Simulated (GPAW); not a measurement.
**NaCl in GPAW: the effect of dispersion**

Crystal: NaCl.

```
Cl Na
1.0
     3.50219    0.00000    0.00000
     0.00000    3.50219    0.00000
     0.00000    0.00000    3.50219
Cl Na
1 1
Direct
  0.50000 0.50000 0.50000
  0.00000 0.00000 0.00000
```

Measurements of this composition are mostly on another form, of space group No. 225.

Alike in all runs:

| Property | Result |
| --- | --- |
| Program | GPAW 26.7.0 |
| Task | relaxation of cell and atoms |
| Functional | PBE |
| Potentials or basis | GPAW PAW data sets (gpaw-data 1.2.1) |
| Cutoff | 800 eV |
| Basis | pw |
| k mesh | 8 × 8 × 8 |
| Occupations | fermi-dirac, width 0.05 eV |
| Spin | no spin polarisation |

Each run relaxes the cell or the atoms first.

One run gave: relaxed volume 18.06 Å³/atom; gap on the mesh 4.65 eV. Which dispersion did it use?
A. D3(op)
B. D3
C. D3(BJ)-ATM
D. D3M(BJ)
E. D3(BJ)

D.

| dispersion | relaxed volume (Å³/atom) | gap on the mesh (eV) |
| --- | --- | --- |
| none | 21.48 | 3.98 |
| D3 | 21.48 | 3.98 |
| D3(BJ) | 20.16 | 4.20 |
| D3M(BJ) | 18.06 | 4.65 |
| D3(op) | 21.04 | 4.05 |
| D3(BJ)-ATM | 20.34 | 4.17 |

Caveats: the real-space grid changes only in steps as the cell moves; the relaxation stopped at its first step, so nothing moved (some runs); the volume moved by over 15 % at a fixed basis, so the end points are rough (some runs).

A k mesh can miss the band edges.

A gap of «none» marks a metal or a gap under the smearing width.

Time and hardware: 6 timed runs behind this (inputs of 2 atoms) took 15 to 62 s of wall time each (median 38 s), on one thread of Arm Neoverse V2. Of these: PBE+D3 cell relaxation, 15 s; PBE cell relaxation, 15 s; PBE+D3(BJ) cell relaxation, 39 s. This isn't a like-for-like benchmark. The hosts were shared with other jobs.
